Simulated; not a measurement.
# NiBi: properties at the relaxed cell

One table from this session's results is given with a row withheld; the runs are named, their logs left out.

Method: DFT PBE, scalar-relativistic, plane waves, PAW.

## The structure to begin with

The structure is hexagonal, space group P6_3/mmc (No. 194). The conventional cell has a = 4.183 Å, b = 4.183 Å, c = 5.248 Å, α = 90.00°, β = 90.00°, γ = 120.00°. Ni (site symmetry -3m) has 2 Ni at 2.62 Å and 6 Bi at 2.75 Å as nearest neighbours. Around Bi (site symmetry -6m2) lie 6 Ni at 2.75 Å.

As a file:

```cif
data_structure
_symmetry_space_group_name_H-M 'P6_3/mmc'
_symmetry_Int_Tables_number 194
_cell_length_a 4.1835
_cell_length_b 4.1835
_cell_length_c 5.2483
_cell_angle_alpha 90.000
_cell_angle_beta 90.000
_cell_angle_gamma 120.000
_cell_volume 79.55
loop_
_atom_site_label
_atom_site_type_symbol
_atom_site_symmetry_multiplicity
_atom_site_Wyckoff_symbol
_atom_site_fract_x
_atom_site_fract_y
_atom_site_fract_z
_atom_site_occupancy
Ni1 Ni 2 a 0.00000 0.00000 0.50000 1
Bi1 Bi 2 c 0.33333 0.66667 0.25000 1
```

It goes back to an entry of the Materials Project, which need not be the stable form.

This cell was relaxed beforehand with the same method: volume 19.89 Å³/atom, gap on the mesh none (metal).

The first run:

Contents of input.yaml:

```yaml
crystal:
  lattice:
    - [4.1412175575, 0.0, 0.0]
    - [-2.0706087788, 3.5863996074, 0.0]
    - [0.0, 0.0, 5.1953233358]
  atoms:
    - { symbol: Ni, position: [0.0, 0.0, 0.5] }
    - { symbol: Ni, position: [0.0, 0.0, 0.0] }
    - { symbol: Bi, position: [0.3333333333, 0.6666666667, 0.25] }
    - { symbol: Bi, position: [0.6666666667, 0.3333333333, 0.75] }
basis:
  ecutwfc: 420
kpoints:
  mp_grid: { grid: [12, 12, 8] }
hamiltonian:
  xc: pbe
scf:
  occupations: { method: gaussian, width: 0.1 }
output:
  forces: true
  stress: true
  eigenvalues: true
relax:
  adjacent_minimum: "off"
  f_tol: 0.01
  max_steps: 30
  cell: { stress_tol: 0.1, fix: [volume] }
```

Among the steps run: Volume × 0.97; Volume × 1.03; The cell scaled to 0.94 of its volume; Point at V/V0 = 1.06; The cell scaled to 0.91 of its volume; The cell scaled to 1.10 of its volume; Volume × 0.88.

One table of the session follows, with a row left open; its other results are not shown here.

It belongs to the step «Equation of state». 

```
volume (Å³/atom)  energy above the lowest point (meV/atom)  pressure (GPa)
          17.500                                     104.4           15.82
          18.097                                         ?               ?
          18.694                                      23.1            6.57
          19.290                                       5.5            3.00
          19.887                                       0.0           -0.01
          20.484                                       4.9           -2.54
          21.080                                      18.4           -4.66
          21.876                                      47.5           -6.92
```

Estimate the missing values for volume (Å³/atom) = 18.097.

Worked estimate for «energy above the lowest point (meV/atom)». A straight line through the neighbours (17.500, 104.4) and (18.694, 23.1) gives 104.4 + (23.1 − 104.4) × (18.097 − 17.500) / (18.694 − 17.500) = 63.7; a parabola fitted to 3 rows on both sides gives 56.1.

As computed: energy above the lowest point (meV/atom): 55.2; pressure (GPa): 10.80. In «energy above the lowest point (meV/atom)» the line misses by +8.5 and the parabola by +0.9.

To keep in mind: The final runs have no spin polarisation, so no magnetic state was tried and one may lie lower.

Wall-clock times with 4 atoms in the input, where recorded: PBE fixed-volume relaxation (7 runs), 25 to 43 s each; PBE cell relaxation, 71 s. They ran on one thread (processor not recorded). The times give a sense of scale, and aren't a controlled comparison. The program was a development build.
